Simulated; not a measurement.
## Nuclear-site quantities of ZrCu as the cell is scaled

```xyz
2
Lattice="3.2527 0.0000 0.0000 0.0000 3.2527 0.0000 0.0000 0.0000 3.2527" Properties=species:S:1:pos:R:3 pbc="T T T"
Zr    1.6263    1.6263    1.6263
Cu    0.0000    0.0000    0.0000
```

Atoms are numbered in the order listed.

Structure from Materials Project entry mp-2210 (possibly hypothetical), not relaxed further.

Spin polarisation is left out, and whether a magnetic state lies lower isn't shown here.

These are results of an electronic-structure code, DFT, LDA, all-electron PAW with datasets made for the crystal, scalar-relativistic, not measurements.

Settings: a Γ-centred 13×13×13 k mesh, Fermi–Dirac smearing of 0.08 eV, cutoff 240 eV (chosen by the program for this cell), no spin polarisation.

The contact density is the mean electron density over the nuclear volume; its changes follow the s electrons' response to bonding and compression. Changes below are taken from the unscaled cell, where it is 488443 e/Å³ at Zr1, 146866 e/Å³ at Cu2.

| V/V(cell) | P (GPa) | Δρ(0) Zr1 (e/Å³) | Δρ(0) Cu2 (e/Å³) |
| --- | --- | --- | --- |
| 0.9600 | -2.0 | ? | ? |
| 1.0000 | -6.9 | 0.00 | 0.00 |
| 1.0400 | -10.9 | -0.97 | ? |

Question: Give the missing entry: row "0.9600", column "Δρ(0) Cu2 (e/Å³)".

Answer: 1.87.

Question: What belongs in the row "1.0400", column "Δρ(0) Cu2 (e/Å³)"?

Answer: -1.74.

Question: What belongs in the row "0.9600", column "Δρ(0) Zr1 (e/Å³)"?

Answer: 1.07.

The datasets are made afresh for each cell, so very small changes are uncertain.

Timing: 3 timed runs behind this (inputs of 2 atoms) took 13 to 19 s of wall time each, on one thread (processor not recorded). The program was a development build.
